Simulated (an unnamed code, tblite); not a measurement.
NaHF$_{2}$: GFN1-xTB, run from Python

These are simulated results from tblite 0.8.0, not measurements. The cell began as a measured structure and was relaxed with r2SCAN+rVV10 in plane waves (unnamed code). All runs are without spin polarisation.

Space group R-3m (No. 166), trigonal; a = 3.395 Å, c = 13.708 Å in the conventional setting, 11.41 Å³ an atom. Na has 6 F at 2.27 Å; H has 2 F at 1.13 Å; F has 1 H at 1.13 Å and 3 Na at 2.27 Å.

tblite solves periodic systems at the zone centre alone, so the script builds a cluster of 3×3×1 conventional cells (108 atoms), which folds in a coarse mesh of k points.

run.py reads:

```python
import json
from ase import Atoms
from ase.build import make_supercell
from ase.units import Bohr, GPa, Hartree
from tblite.interface import Calculator

atoms = Atoms(['Na', 'H', 'F', 'F'],
              cell=[[1.69771607, 0.98017683, 4.56923893], [-1.69771607, 0.98017683, 4.56923893], [0.0, -1.96035367, 4.56923893]],
              scaled_positions=[[0.0, 0.0, 0.0], [0.5, 0.5, 0.5], [0.417238934, 0.417238934, 0.417238934], [0.582761066, 0.582761066, 0.582761066]],
              pbc=True)
cluster = make_supercell(atoms, [[3, -3, 0], [0, 3, -3], [1, 1, 1]])
calc = Calculator('GFN1-xTB', cluster.numbers, cluster.positions / Bohr, lattice=cluster.cell[:] / Bohr, periodic=cluster.pbc)
calc.set('temperature', 0.02 / Hartree)
calc.set('max-iter', 150)
res = calc.singlepoint()
levels = res.get('orbital-energies') * Hartree
nv = round(res.get('orbital-occupations').sum() / 2)
cells = len(cluster) // len(atoms)
out = {'energy_per_cell': res.get('energy') * Hartree / cells, 'homo': levels[nv - 1], 'lumo': levels[nv],
       'stress': (-res.get('virial') * Hartree / cluster.get_volume() / GPa).tolist(), 'charges': res.get('charges')[:len(atoms)].tolist(), 'electrons': 2 * nv / cells}
json.dump(out, open('results.json', 'w'))
for key, value in out.items():
    print(key, value)
```

Command: `python run.py`.

What it printed:

```
------------------------------------------------------------
  cycle        total energy    energy error   density error
------------------------------------------------------------
      1     -296.2832272153  -2.9620466E+02   5.8004104E-01
      2     -301.0555428312  -4.7723156E+00   3.5790137E-01
      3     -301.0248826796   3.0660152E-02   1.7227546E-01
      4     -302.1484053304  -1.1235227E+00   3.7749902E-02
      5     -302.2291070830  -8.0701753E-02   1.7778319E-02
      6     -302.2617827250  -3.2675642E-02   6.8326320E-03
      7     -302.2674963137  -5.7135887E-03   2.2850641E-03
      8     -302.2681840382  -6.8772451E-04   2.4915121E-04
      9     -302.2681922718  -8.2335529E-06   7.1864569E-06
     10     -302.2681922787  -6.8873760E-09   3.1107886E-07
------------------------------------------------------------

energy_per_cell -304.6346838141489
homo -13.342052036328655
lumo -9.855994615525525
stress [[-0.9803790414706355, 0.0008571924857829787, 4.738599896351754e-08], [0.0008571924857830087, -0.9793895866233786, -2.5125770445782958e-05], [4.738599895429515e-08, -2.5125770445764574e-05, -1.0340499198236315]]
charges [0.4811823221609202, 0.4370921779129856, -0.45914648390845736, -0.45914974286009724]
electrons 16.0
```

The cycle table is in hartree for the whole cluster, and the lines after it are in eV (the energy for one cell). The printed stress is in GPa and positive in compression, and the pressure is its mean diagonal.

GFN1-xTB gives a gap of 3.49 eV. On the same cell, plane-wave PBE (unnamed code, 8×8×8 k points and the special points) gives a gap of 7.14 eV and r2SCAN a gap of 7.88 eV; on shared hosts these took about 3.5 and 10 core-seconds on the 4-atom cell. Semilocal gaps usually lie below measured ones. xTB was fitted to molecules, so gaps, charges and pressures of solids can be far off, and the gap also depends on the size of the cluster.

The same script was run on cells scaled at fixed shape and fractional coordinates:

```csv
volume (Å³/atom),energy (meV/atom),"pressure (GPa, positive in compression)",gap (eV)
10.04,11.5,4.26,3.82
10.72,0.2,1.20,3.65
11.41,0.0,-1.00,3.49
12.09,7.9,-2.61,3.34
12.77,21.7,-3.79,3.20
```

A Birch-Murnaghan fit puts the minimum at 11.07 Å³/atom, 3.0 % below the given cell, with a bulk modulus of 35.4 GPa at fixed shape.

xTB was fitted mostly to molecules, and a small cluster samples few k points, so gaps, pressures and kinks along a curve can be far from a solid's.
